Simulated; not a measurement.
**BN: symmetry broken, then relaxed**

Aim: for BN, break the symmetry and see whether a relaxation comes back.

Program: an electronic-structure code. Level of theory: DFT PBE+D3(BJ), scalar-relativistic, plane waves, PAW. These are calculated values, not measurements.

3 further runs of the same task are left out: 3 set aside as unsound or not needed.

**1. The system as given**

It takes space group P6_3/mmc (No. 194, hexagonal). Conventional cell: a = 2.506 Å, b = 2.506 Å, c = 6.617 Å, α = 90.00°, β = 90.00°, γ = 120.00°. B (site symmetry -6m2) has 3 N at 1.45 Å as nearest neighbours. N (site symmetry -6m2) is surrounded by 3 B at 1.45 Å.

As a file:

```
B N
1.0
     2.50644    0.00000    0.00000
    -1.25322    2.17064    0.00000
     0.00000    0.00000   13.23370
B N
4 4
Direct
  0.33333 0.66667 0.12500
  0.33333 0.66667 0.62500
  0.66667 0.33333 0.37500
  0.66667 0.33333 0.87500
  0.33333 0.66667 0.37500
  0.33333 0.66667 0.87500
  0.66667 0.33333 0.12500
  0.66667 0.33333 0.62500
```

It is built from the cell relaxed beforehand with the same method (9.00 Å³/atom).

**2. The reference cell**

The cell is repeated 2 times, 8 atoms in all. Reference values: F = -2170.7444 eV; pressure -0.01 GPa; largest force 0.000 eV/Å; gap on the mesh 4.27 eV. It was computed beforehand with the settings of the runs below.

**3. Breaking the symmetry**

All atoms moved at random, sigma 0.1 Å a component, cell strained at random, sigma 0.1. Displacements in the unstrained cell, with the mean shift removed:

```csv
atom,ux (Å),uy (Å),uz (Å)
B1,0.085,-0.044,-0.033
B2,-0.064,0.141,-0.004
B3,0.183,-0.092,0.022
B4,-0.023,-0.102,-0.058
N5,0.025,-0.017,-0.051
N6,-0.173,0.078,0.068
N7,0.011,-0.068,0.027
N8,-0.044,0.103,0.027
```

Strain (xx, yy, zz, yz, xz, xy; engineering shear): (-0.0096, 0.0771, -0.0664, -0.0750, -0.1152, 0.1570).

**4. The disturbed cell, one point**

Input file input.yaml:

```yaml
crystal:
  lattice:
    - [2.4824592393, 0.1967855818, -0.1444230559]
    - [-1.0708083067, 2.239527219, -0.009178475]
    - [-0.7625366249, -0.4962089693, 12.3546018936]
  atoms:
    - { symbol: B, position: [0.3571018913, 0.6463469805, 0.1225362192] }
    - { symbol: B, position: [0.3405106679, 0.7318233741, 0.6247174331] }
    - { symbol: B, position: [0.7184180749, 0.2910930495, 0.3766925344] }
    - { symbol: B, position: [0.6337275897, 0.2861940864, 0.8706384589] }
    - { symbol: "N", position: [0.3396071765, 0.6589270664, 0.3711839315] }
    - { symbol: "N", position: [0.2822426191, 0.7027559124, 0.8801361787] }
    - { symbol: "N", position: [0.6553499363, 0.3020369108, 0.1270264991] }
    - { symbol: "N", position: [0.6730420441, 0.38082262, 0.6270687451] }
basis:
  ecutwfc: 420
kpoints:
  mp_grid: { grid: [12, 12, 2] }
hamiltonian:
  xc: pbe
  dispersion: d3bj
scf:
  occupations: { method: gaussian, width: 0.05 }
output:
  forces: true
  stress: true
  eigenvalues: true
```

Started as:

```bash
$ dft run input.yaml --threads 1 --pin off --max-ram 2560MiB --backend cpu --events-out ev --progress --plain --runs-dir out
```

Further runs follow: relaxation of the disturbed structure.

Before running it: what results should come out? Wanted: end of the relaxation, from the reference; final space group; volume change.

**Answer**, as computed:

```
                                 quantity                                        value
                  cost of the disturbance                               477.5 meV/atom
end of the relaxation, from the reference                                -0.0 meV/atom
                        final space group  C2/m (tolerance 0.05 Å; reference P6_3/mmc)
                            volume change                                      -0.15 %
```

What this shows: The relaxation returns to the undisturbed structure, within 1.5 meV/atom: a sign of a true local minimum against this disturbance.

**Sources of the measured values.**

Q: Is the gap direct or indirect, and at what energy does it appear?

A: In bulk crystals it is indirect. Photoluminescence at 8 K from crystals grown at high pressure and temperature shows phonon-assisted lines at 5.76, 5.79, 5.86 and 5.89 eV, which the authors take as proof of an indirect gap [3]. Reflectance of a bulk crystal at 10 K has a maximum at 6.1 eV, assigned to direct excitons [6]. A film laid down on sapphire by pulsed laser deposition absorbs most strongly near 214 nm at room temperature, and a Tauc plot was read as a direct gap of about 5.95 eV [8]. That reading is doubtful as a band gap, since the Tauc construction assumes band-to-band absorption without excitonic effects and the edge here is strongly excitonic. An exciton lies below the quasiparticle gap of its own kind, direct or indirect, by its binding energy, some tenths of an eV, and the phonon-assisted lines lie lower still by the energy of the emitted phonon.

Q: How wide are the valence bands?

A: Angle-resolved photoemission at 25 K, on a bulk-like flake exfoliated onto Nb-doped TiO₂, gives 6.8 eV for the π band and 19.4 eV for the π and σ bands together [5].

Q: What are the zone-centre phonon frequencies?

A: The high-frequency in-plane E₂g Raman mode lies at 1366.6 ± 0.2 cm⁻¹ as a mean over six bulk crystals [1], and at 1365.46 ± 0.04 cm⁻¹ in a floating-zone crystal of natural isotopic composition at 295 K [2]. The difference of 1.1 cm⁻¹ exceeds both stated errors and may come from spectrometer calibration. The interlayer shear mode of the same floating-zone crystal is at 51.78 ± 0.09 cm⁻¹ [2]. The infrared-active in-plane E₁u TO mode, fitted to room-temperature reflectance of three epitaxial films on sapphire between 8 and 60 nm thick, falls between 1367.15 and 1368.66 cm⁻¹ [7]; strain may contribute to this spread.

Q: How strongly do the layers bind?

A: Force microscopy on small mesas in ambient air at room temperature gives a cohesion energy of 0.326 ± 0.026 J/m² when the layers are pulled apart and 0.372 ± 0.015 J/m² when they are sheared [4]. The authors suggest that a little friction raises the shear result [4]. The first value is therefore the better one to set beside a calculated interlayer binding energy.

Q: What does pressure do?

A: Earlier work quoted in [3] found that the absorption edge moves down by 36 ± 1 meV/GPa up to 2.3 GPa. Other earlier measurements, also quoted there, show the high- and low-frequency E₂g modes rising by about 4 and 5 cm⁻¹/GPa between 0 and 11 GPa, and place the change to wurtzite BN near 13 GPa [3]. That pressure probably marks a kinetic onset on compression, so it is not a test of the enthalpy crossing between the two phases.

Sources

[1] "Raman Signature and Phonon Dispersion of Atomically Thin Boron Nitride" (2020, arXiv:2008.01656)
[2] "Growth of hexagonal BN crystals by traveling-solvent floating zone" (2024, arXiv:2412.17195)
[3] "Spontaneous emission of color centers at 4eV in hexagonal boron nitride under hydrostatic pressure" (2019, arXiv:1905.07985)
[4] "Direct measurements of interfacial adhesion in 2D materials and van der Waals heterostructures in ambient air" (2020, doi:10.1038/s41467-020-19411-7)
[5] "Electronic Structure of Exfoliated and Epitaxial Hexagonal Boron Nitride" (2018, arXiv:1807.11252)
[6] "Direct band-gap crossover in epitaxial monolayer boron nitride" (2019, doi:10.1038/s41467-019-10610-5)
[7] "Temperature induced giant shift of phonon energy in epitaxial boron nitride layers" (2022, arXiv:2204.12905)
[8] "Unidirectional domain growth of hexagonal boron nitride thin films" (2022, arXiv:2208.09469)

Time and hardware: 4 of the runs behind this (inputs of 8 atoms) took 1.6 s to 3.8 min of wall time each, on one thread of Intel Xeon 6975P-C (Granite Rapids). Of these: PBE+D3(BJ) single point (2 runs), 1.6 to 9.2 s each; PBE+D3(BJ) cell relaxation, 3.8 min. This isn't a like-for-like benchmark. The hosts were shared, so the times are rough. The program was a development build.
